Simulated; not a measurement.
**Re3B: properties at the relaxed cell**

The task here is to estimate one member of a computed series from the others.

Program: an electronic-structure code. Level of theory: DFT PBE, scalar-relativistic, plane waves, PAW. These are calculated values, not measurements.

**The structure to begin with**

Symmetry: Cmcm, No. 63, orthorhombic system. Conventional cell: a = 2.904 Å, b = 9.396 Å, c = 7.341 Å, α = 90.00°, β = 90.00°, γ = 90.00°. Re (site symmetry m2m) has 2 B at 2.22 Å as nearest neighbours. Re (site symmetry m) is surrounded by 2 B at 2.25 Å. B (site symmetry m2m) is surrounded by 6 Re at 2.22 to 2.25 Å.

As a file:

```xyz
8
Lattice="1.4520 -4.6982 0.0000 1.4520 4.6982 0.0000 0.0000 0.0000 7.3412" Properties=species:S:1:pos:R:3 pbc="T T T"
Re    1.4520   -0.7170    1.8353
Re    1.4520    0.7170    5.5059
Re    1.4520   -3.4486    0.4818
Re    1.4520    3.4486    4.1524
Re    1.4520    3.4486    6.8594
Re    1.4520   -3.4486    3.1888
B     1.4520    2.3029    1.8353
B     1.4520   -2.3029    5.5059
```

This cell was relaxed beforehand with the same method: volume 12.52 Å³/atom, gap on the mesh none (metal).

Set-up of the first run:

Input file input.yaml:

```yaml
crystal:
  lattice:
    - [1.4373408727, -4.6507390215, 0.0]
    - [1.4373408727, 4.6507390215, 0.0]
    - [0.0, 0.0, 7.2670434479]
  atoms:
    - { symbol: Re, position: [0.5763099916, 0.4236900084, 0.25] }
    - { symbol: Re, position: [0.4236900084, 0.5763099916, 0.75] }
    - { symbol: Re, position: [0.8670111004, 0.1329888996, 0.0656292114] }
    - { symbol: Re, position: [0.1329888996, 0.8670111004, 0.5656292114] }
    - { symbol: Re, position: [0.1329888996, 0.8670111004, 0.9343707886] }
    - { symbol: Re, position: [0.8670111004, 0.1329888996, 0.4343707886] }
    - { symbol: B, position: [0.2549186626, 0.7450813374, 0.25] }
    - { symbol: B, position: [0.7450813374, 0.2549186626, 0.75] }
basis:
  ecutwfc: 420
kpoints:
  mp_grid: { grid: [12, 12, 6] }
hamiltonian:
  xc: pbe
scf:
  occupations: { method: gaussian, width: 0.1 }
output:
  forces: true
  stress: true
  eigenvalues: true
relax:
  adjacent_minimum: "off"
  f_tol: 0.01
  max_steps: 30
  cell: { stress_tol: 0.1, fix: [volume] }
```

Command:

```bash
dft run input.yaml --threads 2 --pin off --max-ram 5120MiB --backend cpu --events-out ev --progress --plain --runs-dir out
```

Among the steps run: Point at V/V0 = 0.97; Point at V/V0 = 1.03; The cell scaled to 0.94 of its volume; Volume × 1.06; Point at V/V0 = 0.91; Volume × 1.10; Point at V/V0 = 0.88.

One of the session's tables, all rows but one given; the rest of the session is left out.

It belongs to the step «Fit of the equation of state». 

| volume (Å³/atom) | energy above the lowest point (meV/atom) | pressure (GPa) |
| --- | --- | --- |
| 11.018 | 259.8 | 62.22 |
| 11.393 | 137.6 | 42.63 |
| 11.769 | 57.6 | 26.02 |
| 12.144 | 13.6 | 11.94 |
| 12.520 | 0.0 | 0.00 |
| 12.896 | 12.2 | -10.10 |
| 13.271 | ? | ? |
| 13.772 | 119.4 | -27.88 |

**Question.** Estimate the row for volume (Å³/atom) = 13.271.

Worked estimate for «energy above the lowest point (meV/atom)». A straight line through the neighbours (12.896, 12.2) and (13.772, 119.4) gives 12.2 + (119.4 − 12.2) × (13.271 − 12.896) / (13.772 − 12.896) = 58.1; a parabola fitted to 3 rows on both sides gives 44.6.

As computed: energy above the lowest point (meV/atom): 46.1; pressure (GPa): -18.62. In «energy above the lowest point (meV/atom)» the line misses by +12.0 and the parabola by -1.5.

Wall times with 8 atoms in the input, where recorded: PBE fixed-volume relaxation (7 runs), 71 s to 2.2 min each; PBE cell relaxation, 1.9 min. They ran on 2 threads of Intel Xeon Platinum 8375C (Ice Lake). Each time covers all that its run computed. The hosts were shared, so the times are rough. The program was a development build.
